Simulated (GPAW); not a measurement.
The system is SiC (Moissanite).

```
Si C
1.0
     3.07600    0.00000    0.00000
    -1.53800    2.66389    0.00000
     0.00000    0.00000    5.04800
Si C
2 2
Direct
  0.66667 0.33333 0.50000
  0.33333 0.66667 0.00000
  0.66667 0.33333 0.88500
  0.33333 0.66667 0.38500
```

| Property | Result |
| --- | --- |
| Program | GPAW 26.7.0 |
| Task | relaxation of cell and atoms |
| Functional | PBEsol |
| Dispersion | D3 |
| Potentials or basis | PAW data sets generated in the run's folder for this functional |
| Cutoff | 800 eV |
| Basis | pw |
| k mesh | 7 × 7 × 4 |
| Occupations | fermi-dirac, width 0.05 eV |
| Spin | no spin polarisation |

At the start: pressure -0.2 GPa; volume 10.34 Å³/atom.

Where does the relaxation end?

Over 6 steps the energy falls by 9.0 meV/atom and the volume is 10.32 Å³/atom (-0.2 %); space group P6_3mc (No. 186, to 0.05 Å).

Step by step:
| step | energy change (eV) | largest force (eV/Å) | pressure (GPa) | volume (Å³) |
| --- | --- | --- | --- | --- |
| 1 | 0.0000 | 0.7517 | -0.15 | 41.36 |
| 2 | -0.0259 | 0.4107 | -0.32 | 41.36 |
| 3 | -0.0356 | 0.0458 | -0.29 | 41.34 |
| 4 | -0.0358 | 0.0053 | -0.26 | 41.33 |
| 5 | -0.0358 | 0.0088 | -0.21 | 41.32 |
| 6 | -0.0359 | 0.0067 | 0.04 | 41.28 |

Final structure:
```cif
data_structure
_symmetry_space_group_name_H-M 'P 1'
_symmetry_Int_Tables_number 1
_cell_length_a 3.0745
_cell_length_b 3.0745
_cell_length_c 5.0425
_cell_angle_alpha 90.000
_cell_angle_beta 90.000
_cell_angle_gamma 120.000
_cell_volume 41.28
loop_
_atom_site_label
_atom_site_type_symbol
_atom_site_fract_x
_atom_site_fract_y
_atom_site_fract_z
_atom_site_occupancy
Si1 Si 0.66667 0.33333 0.50449 1
Si2 Si 0.33333 0.66667 0.00449 1
C1 C 0.66667 0.33333 0.88051 1
C2 C 0.33333 0.66667 0.38051 1
```

Caveat: the real-space grid changes only in steps as the cell moves.

Run time: the PBEsol+D3 cell relaxation behind this (4 atoms in its input) needed 2.1 min (wall time) on one thread of Intel Xeon Platinum 8488C (Sapphire Rapids). The host was shared, so the time is rough.
